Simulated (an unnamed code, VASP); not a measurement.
One calculation of EuS, two programs

The input INCAR:

```
SYSTEM = EuS
AGGAC = 1.0
AGGAX = 1.0
ALDAC = 0.0
ALDAX = 1.0
ALGO = Normal
EDIFF = 1E-6
ENCUT = 520
GGA = B5
ISIF = 2
ISMEAR = -1
ISPIN = 2
LASPH = .TRUE.
LCHARG = .FALSE.
LMAXMIX = 6
LORBIT = 11
LREAL = .FALSE.
LWAVE = .FALSE.
MAGMOM = 7 0
NBANDS = 22
NELM = 100
PREC = Accurate
SIGMA = 0.05
```

Contents of KPOINTS:

```
k-points
0
G
  8 8 8
  0 0 0
```

The input POSCAR:

```
EuS
1.0
    0.0000000000      2.9785000000      2.9785000000
    2.9785000000      0.0000000000      2.9785000000
    2.9785000000      2.9785000000      0.0000000000
Eu S
1 1
Direct
    0.0000000000      0.0000000000      0.0000000000
    0.5000000000      0.5000000000      0.5000000000
```

KPOINTS_OPT

```
path GXWKGLUWLK,UX
20
line-mode
reciprocal
 0.0000000000  0.0000000000  0.0000000000  G
 0.5000000000  0.0000000000  0.5000000000  X

 0.5000000000  0.0000000000  0.5000000000  X
 0.5000000000  0.2500000000  0.7500000000  W

 0.5000000000  0.2500000000  0.7500000000  W
 0.3750000000  0.3750000000  0.7500000000  K

 0.3750000000  0.3750000000  0.7500000000  K
 0.0000000000  0.0000000000  0.0000000000  G

 0.0000000000  0.0000000000  0.0000000000  G
 0.5000000000  0.5000000000  0.5000000000  L

 0.5000000000  0.5000000000  0.5000000000  L
 0.6250000000  0.2500000000  0.6250000000  U

 0.6250000000  0.2500000000  0.6250000000  U
 0.5000000000  0.2500000000  0.7500000000  W

 0.5000000000  0.2500000000  0.7500000000  W
 0.5000000000  0.5000000000  0.5000000000  L

 0.5000000000  0.5000000000  0.5000000000  L
 0.3750000000  0.3750000000  0.7500000000  K

 0.6250000000  0.2500000000  0.6250000000  U
 0.5000000000  0.0000000000  0.5000000000  X
```

The input input.yaml:

```yaml
crystal:
  lattice:
    - [0.0, 2.9785, 2.9785]
    - [2.9785, 0.0, 2.9785]
    - [2.9785, 2.9785, 0.0]
  atoms:
    - { symbol: Eu, position: [0.0, 0.0, 0.0], spin: 7.0 }
    - { symbol: S, position: [0.5, 0.5, 0.5] }
hamiltonian:
  xc: blyp
  pseudopotentials: { kind: paw }
magnetization:
  spin_polarized: true
kpoints:
  mp_grid: { grid: [8, 8, 8] }
  band_path:
    path:
      - [[0.0, 0.0, 0.0], [0.5, 0.0, 0.5], [0.5, 0.25, 0.75], [0.375, 0.375, 0.75], [0.0, 0.0, 0.0], [0.5, 0.5, 0.5], [0.625, 0.25, 0.625], [0.5, 0.25, 0.75], [0.5, 0.5, 0.5], [0.375, 0.375, 0.75]]
      - [[0.625, 0.25, 0.625], [0.5, 0.0, 0.5]]
    npoints: 14
scf:
  occupations: { method: fermi_dirac, width: 0.05 }
  n_extra_bands: 6
output:
  forces: true
  stress: true
  eigenvalues: true
  fatbands: false
```

Alike in both runs: task band structure; functional BLYP; k mesh 8 × 8 × 8; occupations fermi-dirac, width 0.05 eV; collinear spin, ferromagnetic start.

|  | VASP | unnamed code |
| --- | --- | --- |
| version | VASP 6.6.1 | unnamed code |
| potentials or method | VASP PAW PBE potentials, release 64 (Eu, S) | unnamed-code PAW |
| plane-wave cutoff (eV) | 520 | 420 |
| valence electrons in the cell | 23 | 23 |

|  | VASP | unnamed code | unnamed code less VASP |
| --- | --- | --- | --- |
| gap on the k mesh at the Fermi level (eV) | none | none | - |
| pressure (GPa) | 0.5 | 0.7 | +0.18 |
| net moment per atom (μB) | 3.49 | 3.49 | +0.002 |
| size of the moment on the site where the two differ most (μB) | 6.61 | 6.77 | +0.158 |

Site moments also hang on the region over which each program counts them. A gap of «none» marks a metal or a gap that the smearing closes.

Caveats: spin-orbit coupling is left out, which moves the levels of the heavy elements; a cell with one magnetic atom can't hold antiferromagnetic order, which such compounds often take; without U or exact exchange the f levels are misplaced, which can close gaps and shift moments and volumes; the PAW data sets were made with another functional, which shifts forces and pressure a little (VASP); the PAW data sets come from PBE, with cores solved anew for the run's functional, which leaves a small shift of forces and pressure (unnamed code). The state reached can hang on the start; a lower one may exist.

Time and hardware:

- unnamed code: 4.6 s of wall time on 2 threads of an Intel Xeon Platinum 8488C (Sapphire Rapids), started by `dft run input.yaml --threads 2 --pin off --max-ram 5632MiB --backend cpu --events-out ev --progress --plain --runs-dir out`.

Each time is that of a single run on a host shared with other jobs, which can slow it. A time includes anything else that the run computed. The unnamed code was a development build. These times show the scale of the cost.
